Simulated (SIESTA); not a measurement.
Set up this calculation in SIESTA 5.4.2, as the native input.

| Item | Value |
| --- | --- |
| Task | single point |
| Functional | PBEsol |
| Potentials or basis | PseudoDojo 0.4 standard (PBEsol files) |
| Basis | DZP (energy shift 0.003 Ry; two zetas on semicore shells) |
| Grid cutoff | 800 Ry |
| Energy shift | 0.003 Ry |
| k mesh | 10 × 10 × 9 |
| Occupations | fermi-dirac, width 0.05 eV |
| Spin | collinear spin, ferromagnetic start |
| Starting moments | [3.0, 0.0, 0.0] μB |

The system is CrB2.

```
CELL_PARAMETERS angstrom
2.97000 0.00000 0.00000
-1.48500 2.57210 0.00000
0.00000 0.00000 3.07000
ATOMIC_POSITIONS crystal
Cr 0.00000 0.00000 0.00000
B 0.66667 0.33333 0.50000
B 0.33333 0.66667 0.50000
```

These files were run (other wordings do the same):

CrB2.fdf

```
SystemName                      CrB2
SystemLabel                     CrB2
NumberOfSpecies                 2
NumberOfAtoms                   3
%block ChemicalSpeciesLabel
  1  24 Cr
  2   5 B
%endblock ChemicalSpeciesLabel

LatticeConstant                 1.0 Ang
%block LatticeVectors
     2.9700000000     0.0000000000     0.0000000000
    -1.4850000000     2.5720954492     0.0000000000
     0.0000000000     0.0000000000     3.0700000000
%endblock LatticeVectors
AtomicCoordinatesFormat         Fractional
%block AtomicCoordinatesAndAtomicSpecies
     0.0000000000     0.0000000000     0.0000000000  1  Cr
     0.6666666667     0.3333333333     0.5000000000  2  B
     0.3333333333     0.6666666667     0.5000000000  2  B
%endblock AtomicCoordinatesAndAtomicSpecies

%block kgrid.MonkhorstPack
   10   0   0  0.0
    0  10   0  0.0
    0   0   9  0.0
%endblock kgrid.MonkhorstPack
XC.Functional                   GGA
XC.Authors                      PBEsol
PAO.BasisSize                   DZP
PAO.EnergyShift                 0.003 Ry
Mesh.Cutoff                     800 Ry
Spin                            polarized
%block DM.InitSpin
    1   3.000
    2   0.000
    3   0.000
%endblock DM.InitSpin
OccupationFunction              FD
ElectronicTemperature           0.05 eV
MaxSCFIterations                200
SCF.MustConverge                false
SCF.Mixer.Method                Pulay
SCF.Mixer.Weight                0.1
SCF.Mixer.History               10
SCF.DM.Tolerance                5.0e-05
SCF.H.Tolerance                 1.0e-03 eV
WriteForces                     true
Charge.Mulliken                 end
%block PAO.Basis
  Cr 5
  n=3 0 2
    2.890 0.000
  n=4 0 2
    8.651 0.000
  n=3 1 2
    3.273 0.000
  n=4 1 1
    8.651
  n=3 2 2
    6.355 0.000
%endblock PAO.Basis
```

Potentials or basis: PseudoDojo 0.4 standard (PBEsol files), DZP (energy shift 0.003 Ry; two zetas on semicore shells).

Command:

```console
$ siesta CrB2.fdf > CrB2.out 2>&1
```

It gave:

* Pressure: -7.8 GPa
* Band gap on the k mesh: none (metal or under the smearing width)
* Net moment: 1.30 μB per cell
* Site moments: Cr +1.42; B -0.06 μB

Caveat: the basis of atomic orbitals isn't converged, which shifts pressures, moduli and gaps; a cell with one magnetic atom can't hold antiferromagnetic order, which such compounds often take.

It took 12 min on 1 thread of Arm Neoverse V1, with other jobs on the host, peak memory 0.47 GiB.
